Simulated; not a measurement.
Stationary points along a deformation path in YN

Method: DFT PBE, scalar-relativistic, plane waves, PAW. Cutoff 420 eV, Γ-centred 10×10×10 k-points, Gaussian smearing of 0.05 eV. No spin polarisation. Energies are free energies at this smearing, counted from the undisturbed cell; pressure is positive in compression.

The starting cell (as given, not relaxed at this level; it stands at -1.1 GPa; this zinc-blende form isn't the usual structure):

```xyz
2
Lattice="0.0000 2.6480 2.6480 2.6480 0.0000 2.6480 2.6480 2.6480 0.0000" Properties=species:S:1:pos:R:3 pbc="T T T"
Y     0.0000    0.0000    0.0000
N     3.9720    3.9720    3.9720
```

At fixed volume and fractional coordinates, lengths along (0.000, 0.000, 1.000) are scaled against those across it; ρ is that ratio over its starting value. V = 18.567 Å³/atom. Δσ is the stress along the axis less the mean stress across it (compression positive).

| ρ | ΔE (meV/atom) | Δσ (GPa) | space group |
| --- | --- | --- | --- |
| 0.650 | 85.8 | 7.84 | I-4m2 |
| 0.707 | 49.6 | 3.77 | I-4m2 |
| 0.780 | 29.5 | 1.96 | I-4m2 |
| 0.850 | 17.3 | 1.82 | I-4m2 |
| 0.920 | 6.4 | 1.63 | I-4m2 |
| 0.960 | 1.8 | 1.07 | I-4m2 |
| 1.000 | 0.0 | 0.00 | F-43m |
| 1.050 | 3.7 | -2.15 | I-4m2 |
| 1.100 | 16.7 | -5.27 | I-4m2 |
| 1.200 | 80.0 | -14.25 | I-4m2 |
| 1.300 | 203.5 | -26.29 | I-4m2 |
| 1.414 | 424.7 | -42.34 | I-4m2 |
| 1.500 | 646.0 | -54.56 | I-4m2 |

Problem. How does the stress give the slope of the energy, and where is the energy stationary?

Solution. Along the path d ln(length) is 2/3 d ln ρ on the axis and −1/3 d ln ρ across it, so dE/d ln ρ = −(2/3) V Δσ: the energy falls with ρ where Δσ is positive. Δσ vanishes or changes sign at ρ = 1.000 (F-43m), a minimum at 0.0 meV/atom. Pairs of stationary points between two samples would go unseen, and could change a minimum read from distant neighbours into a maximum. At ρ = 1.000 the cell is cubic, where symmetry alone makes the stress isotropic and the slope zero.

Problem. Which shear constant sets the curvature at ρ = 1?

Solution. For a cubic crystal E/V = (2/3) C (ln ρ)² with C = C′ = (C11 − C12)/2, so Δσ = −2C ln ρ. The parabola of Δσ against ln ρ through ρ = 0.960, 1 and 1.050 gives C ≈ 17.2 GPa with the ions clamped, rough because the steps are large. It is the stress–strain coefficient at this cell's pressure of -1.1 GPa, not the zero-pressure constant.

Problem. Integrate that slope from ρ = 1 to 0.850 by the trapezoid rule.

Solution. With V/N in Å³ and 1 eV/Å³ = 160.2 GPa the slopes at ρ = 1.000, 0.960, 0.920, 0.850 are 0, -82, -126, -140 meV/atom per unit of ln ρ. The steps add 1.7 + 4.4 + 10.5 = 16.6 meV/atom, against 17.3 from the energies; the trapezoid rule misses the curvature of the slope within each step.

The gap closes along the scan, which can put kinks into the curve.

Time and hardware: 13 of the runs behind this (PBE single point; inputs of 2 atoms) took 2.1 to 4.5 s of wall time each (median 4 s), on one thread (processor not recorded). The program was a development build.
